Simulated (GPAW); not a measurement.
Crystal: ScS.

```
CELL_PARAMETERS angstrom
0.00000 2.58300 2.58300
2.58300 0.00000 2.58300
2.58300 2.58300 0.00000
ATOMIC_POSITIONS crystal
Sc 0.50000 0.50000 0.50000
S 0.00000 0.00000 0.00000
```

| Item | Value |
| --- | --- |
| Program | GPAW 26.7.0 |
| Task | relaxation of cell and atoms |
| Functional | PBEsol |
| Dispersion | D4 |
| Potentials or basis | PAW data sets generated in the run's folder for this functional |
| Cutoff | 600 eV |
| Basis | pw |
| k mesh | 9 × 9 × 9 |
| Occupations | fermi-dirac, width 0.05 eV |
| Spin | no spin polarisation |

At the start: pressure -3.3 GPa; volume 17.23 Å³/atom.

Question: Where does the relaxation end?

Answer: Over 3 steps the energy falls by 5.4 meV/atom and the volume is 16.70 Å³/atom (-3.1 %); space group Fm-3m (No. 225, to 0.05 Å).

Step by step:
| step | energy change (eV) | largest force (eV/Å) | pressure (GPa) | volume (Å³) |
| --- | --- | --- | --- | --- |
| 1 | 0.0000 | 0.0000 | -3.31 | 34.47 |
| 2 | -0.0047 | 0.0000 | -2.53 | 34.20 |
| 3 | -0.0108 | 0.0000 | 0.10 | 33.40 |

Final structure:
```
CELL_PARAMETERS angstrom
0.00000 2.55615 2.55615
2.55615 0.00000 2.55615
2.55615 2.55615 0.00000
ATOMIC_POSITIONS crystal
Sc 0.50000 0.50000 0.50000
S 0.00000 0.00000 0.00000
```

Caveat: the real-space grid changes only in steps as the cell moves; pairwise dispersion overbinds metals, which lowers pressure and volume.

The PBEsol+D4 cell relaxation behind this (2 atoms in its input) took 79 s (wall time) on one thread of Arm Neoverse V2. The host was shared with other jobs.
